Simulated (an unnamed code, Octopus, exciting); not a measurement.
**YS: programs and potentials compared**

```
Y S
1.0
     0.00000    2.74365    2.74365
     2.74365    0.00000    2.74365
     2.74365    2.74365    0.00000
Y S
1 1
Direct
  0.50000 0.50000 0.50000
  0.00000 0.00000 0.00000
```

Alike in all runs: task single point; functional PBEsol; k mesh 8 × 8 × 8; occupations fermi-dirac, width 0.05 eV; no spin polarisation; no spin-orbit coupling.

| program and potentials | plane-wave cutoff (eV) | notes | band gap (eV) |
| --- | --- | --- | --- |
| exciting, all-electron LAPW+lo, shipped species files, valence relativity iora* | - | - | no gap |
| Octopus, pseudodojo_pbesol (PseudoDojo 0.4, PBEsol) | - | - | no gap |
| unnamed code, all-electron LAPW, scalar-relativistic | - | - | no gap |

None finds a gap.

Differences between rows come from potentials, basis sets and numerical settings, since the functional is the same but for its coding. Runs on potential files found faulty are left out.
